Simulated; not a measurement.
NbB2:

```
Nb B
1.0
     3.08600    0.00000    0.00000
    -1.54300    2.67255    0.00000
     0.00000    0.00000    3.30600
Nb B
1 2
Direct
  0.00000 0.00000 0.00000
  0.66667 0.33333 0.50000
  0.33333 0.66667 0.50000
```

- Program: an electronic-structure code
- Task: single point
- Functional: PBE
- Potentials or basis: built-in PAW
- Cutoff: 420 eV (not typed: the program's choice for these potentials)
- k mesh: 10 × 10 × 8
- Occupations: fermi-dirac, width 0.05 eV
- Spin: no spin polarisation

On this cell: pressure 6.4 GPa; largest force under 0.003 eV/Å; band gap on the k mesh none (metal or under the smearing width).

The same run follows on a disturbed copy (atoms moved at random, drawn with an rms of 0.05 Å):

```xyz
3
Lattice="3.0860 0.0000 0.0000 -1.5430 2.6726 0.0000 0.0000 0.0000 3.3060" Properties=species:S:1:pos:R:3 pbc="T T T"
Nb    0.0032   -0.0156    0.0345
B     1.5285    0.8822    1.6358
B     0.0390    1.7519    1.7127
```

What changes?

The energy (extrapolated to zero smearing) moves by +13.8 meV/atom; pressure 6.9 GPa; largest force 0.934 eV/Å; band gap on the k mesh none (metal or under the smearing width).

Forces in eV/Å, atoms in the order of the input:
```
Nb   0.104 -0.040 -0.208
B    0.679 -0.299  0.568
B   -0.783  0.338 -0.360
```

Stress tensor (GPa, compression positive):
```
 7.33 -0.14  0.10
-0.14  7.08 -0.03
 0.10 -0.03  6.32
```

Timing: of two timed runs behind this (PBE single point; inputs of 3 atoms), the shorter needed 1.8 s of wall time and the longer 16 s, on one thread of Intel Xeon at 2.3 GHz. Launch command: `dft run input.yaml --threads 1 --pin off --max-ram 3584MiB --backend cpu --events-out ev --progress --plain --runs-dir out`. The hosts were shared with other jobs. The program was a development build.
